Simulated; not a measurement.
Runs of the program on CaNi3. It takes space group R-3m (No. 166, trigonal). Conventional cell: a = 4.977 Å, b = 4.977 Å, c = 23.991 Å, α = 90.00°, β = 90.00°, γ = 120.00°. Around Ni (site symmetry -3m) lie 6 Ni at 2.50 Å. Ni (site symmetry 3m) is surrounded by 6 Ni at 2.41 to 2.43 Å. Ni (site symmetry m) is surrounded by 7 Ni at 2.41 to 2.50 Å. Ca (site symmetry -3m) has 18 Ni at 2.87 to 3.16 Å as nearest neighbours. Around Ca (site symmetry 3m) lie 12 Ni at 2.87 to 3.05 Å and 3 Ca at 3.14 Å. The cell is a database's computed one.

```csv
task,level,cell,cutoff (eV),smearing,points for each segment of the path,gap on the mesh (eV),pressure (GPa),moment (μB),relaxed volume (Å³/atom),largest force (eV/Å)
relaxation of cell and atoms,BLYP+D4,relaxed,420,fermi-dirac 0.05 eV,-,-,0.0,2.15,14.36,-
relaxation of cell and atoms,BLYP+D3(BJ),relaxed,420,fermi-dirac 0.05 eV,-,-,0.0,1.99,(c),-
band structure,r2SCAN,as given,500,fermi-dirac 0.05 eV,10,none,(b),3.34,-,0.14
single point,PBE,as given,420,gaussian 0.015 eV,-,none,2.6,2.43,-,(d)
band structure,revPBE,as given,420,fermi-dirac 0.05 eV,10,none,(a),2.40,-,0.04
```

Alike in all rows: potentials or basis built-in PAW; spin collinear, ferromagnetic start; k mesh 6 × 6 × 6.

Task: Fill in the values left out.

Result: (a) 5.6; (b) -1.1; (c) 13.79; (d) 0.03.

Caveats: the PAW data sets come from PBE, with cores solved anew for the run's functional, which leaves a small shift of forces and pressure (some runs); the plane-wave basis is chosen anew once the cell has moved, so the energies of steps on either side of that aren't comparable (some runs); the magnetic or orbital state may not be the lowest (some runs).

A gap of «none» marks a metal or a gap under the smearing width.

Wall time of the runs with 12 atoms in the input: PBE single point, 79 s; revPBE band structure, 2.7 min; r2SCAN band structure, 4.2 min; BLYP+D4 cell relaxation, 4.3 min; BLYP+D3(BJ) cell relaxation, 4.5 min. They ran on 4 threads of Intel Xeon at 2.5 GHz (Skylake/Cascade Lake). Launch command: `dft run input.yaml --threads 4 --pin off --max-ram 11264MiB --backend cpu --events-out ev --progress --plain --runs-dir out`. Each time covers all that its run computed. The hosts were shared, and the program was a development build.
